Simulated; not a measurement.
# CdTe (F-43m), ideal shear of a crystal plane

Method: DFT r2SCAN, scalar-relativistic, plane waves, PAW. The runs took a 500 eV cutoff, a Γ-centred 7×7×3 mesh and Gaussian smearing (0.05 eV). No spin polarisation. Energies are free energies at this smearing, counted from the undisturbed cell; pressure is positive in compression.

The undisturbed cell (relaxed at this level):

```
CELL_PARAMETERS angstrom
3.27790 -3.27790 0.00000
3.27790 0.00000 -3.27790
6.55579 6.55579 6.55579
ATOMIC_POSITIONS crystal
Cd 0.00000 0.00000 0.79170
Cd 0.33333 0.33333 0.45837
Cd 0.66667 0.66667 0.12503
Te 0.66667 0.66667 0.87503
Te 0.00000 0.00000 0.54170
Te 0.33333 0.33333 0.20837
```

The cut lies on the cell's a–b face, a (1 -1 1) plane (indices in the standard cell, whose axes needn't be the Cartesian ones shown) of area 18.61 Å², between layers 2.84 Å apart. Vector c is tilted by f times 1·a + 0·b (length 4.636 Å) with the atoms' Cartesian places fixed: one unrelaxed fault a cell. The traction is dγ/du, the slope of γ against the slip u in Å. Some rows repeat others by symmetry and weren't run.

| f | γ (mJ/m²) | traction (GPa) |
| --- | --- | --- |
| 0.0000 | 0 | 0.0 |
| 0.1000 | 28 | 1.2 |
| 0.2000 | 120 | 2.8 |
| 0.3000 | 275 | 3.7 |
| 0.4000 | 438 | 2.9 |
| 0.5000 | 511 | 0.0 |
| 0.6000 | 438 | -2.9 |
| 0.8000 | 120 | -2.8 |

Question: Read off the first barrier and the stress needed to climb it, and compare with Frenkel's sinusoid.

Answer: The first sampled maximum lies at f = 0.500, a slip of 2.32 Å, with γ ≈ 511 mJ/m², which stands in for the unstable fault energy γ_us, and the steepest sampled slope before it is 3.7 GPa. A sinusoid γ = γ_us sin²(πu/λ) with its maximum there has λ = 4.64 Å and a largest slope πγ_us/λ = 3.5 GPa (1 mJ/m² per Å = 0.01 GPa). The stand-in is too high: the stress and forces give a traction of 1.3 GPa across the line at this point, so it is no saddle, and slip that bends off the line crosses lower.

Question: Is there a metastable fault on this line?

Answer: Apart from points where γ returns to about zero, no local minimum shows among the samples, so at this sampling the line offers no fault for a dislocation to split on; a fault can still lie off the line.

The cut is rigid; relaxing the faces lowers these energies and usually the stresses.

Cost: 6 runs of about 17 core-minutes in all, on Arm Neoverse V2 (shared hosts).